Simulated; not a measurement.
Runs of the program on NaNiO2. Symmetry: C2/m, No. 12, monoclinic system. Conventional cell: a = 5.330 Å, b = 2.860 Å, c = 5.590 Å, α = 90.00°, β = 110.50°, γ = 90.00°. Around Ni (site symmetry 2/m) lie 6 O at 1.95 to 2.17 Å. Na (site symmetry 2/m) is surrounded by 6 O at 2.29 to 2.34 Å. Around O (site symmetry m) lie 3 Ni at 1.95 to 2.17 Å.

```csv
task,level,cell,smearing,points for each segment of the path,gap on the mesh (eV),pressure (GPa),moment (μB),relaxed volume (Å³/atom),largest force (eV/Å)
relaxation of cell and atoms,revPBE+D3(BJ),relaxed,fermi-dirac 0.05 eV,-,-,0.0,1.00,9.90,-
band structure,BLYP,as given,fermi-dirac 0.05 eV,14,none,4.2,1.00,-,0.71
single point,PBE,as given,gaussian 0.012 eV,-,none,-0.3,1.00,-,(c)
relaxation of cell and atoms,PBEsol,relaxed,fermi-dirac 0.05 eV,-,-,0.0,1.00,9.77,-
relaxation of cell and atoms,revPBE,relaxed,fermi-dirac 0.05 eV,-,-,0.0,1.00,10.60,-
relaxation of cell and atoms,BLYP,relaxed,fermi-dirac 0.05 eV,-,-,0.0,1.00,10.59,-
relaxation of cell and atoms,RPBE+D4,relaxed,fermi-dirac 0.05 eV,-,0.11,0.0,1.00,(a),-
relaxation of cell and atoms,LDA,relaxed,fermi-dirac 0.05 eV,-,none,0.0,(b),9.32,-
relaxation of cell and atoms,RPBE+D3(BJ),relaxed,fermi-dirac 0.05 eV,-,-,0.0,1.00,9.05,-
band structure,PBEsol,as given,fermi-dirac 0.05 eV,14,none,-6.8,1.00,-,1.23
```

Alike in all rows: potentials or basis built-in PAW; spin collinear, ferromagnetic start; k mesh 11 × 11 × 5; cutoff (eV) 420.

**Question.** Fill in the values left out.

**Answer.** (a) 10.33; (b) 0.99; (c) 0.94.

Caveats: a cell with one magnetic atom can't hold antiferromagnetic order, which such compounds often take; the PAW data sets come from PBE, with cores solved anew for the run's functional, which leaves a small shift of forces and pressure (some runs); the plane-wave basis is chosen anew once the cell has moved, so the energies of steps on either side of that aren't comparable (some runs); semilocal functionals often make such compounds metallic where correlation or magnetic order opens a gap, which also shifts bond lengths (some runs); odd divisions of the mesh miss points on the zone boundary, where band edges often lie, so the gap on the mesh can be too wide (some runs); forces of over 1 eV/Å show positions far from the minimum, so gaps and moduli don't describe the material at rest (some runs).

A k mesh can miss the band edges.

A gap of «none» marks a metal or a gap under the smearing width.

Timing: 10 timed runs behind this (inputs of 4 atoms) needed 4.2 to 58 s of wall time each (median 37 s), on 2 threads of AMD EPYC 9R45 (Zen 5) or Intel Xeon 6975P-C (Granite Rapids). Among them: PBE single point, 4.2 s; PBEsol band structure, 8.9 s; revPBE+D3(BJ) cell relaxation, 37 s; BLYP cell relaxation, 38 s; LDA cell relaxation, 41 s; RPBE+D4 cell relaxation, 58 s. Launch command: `dft run input.yaml --threads 2 --pin off --max-ram 5632MiB --backend cpu --events-out ev --progress --plain --runs-dir out`. Each time covers all that its run computed. The hosts were shared with other jobs. The program was a development build.
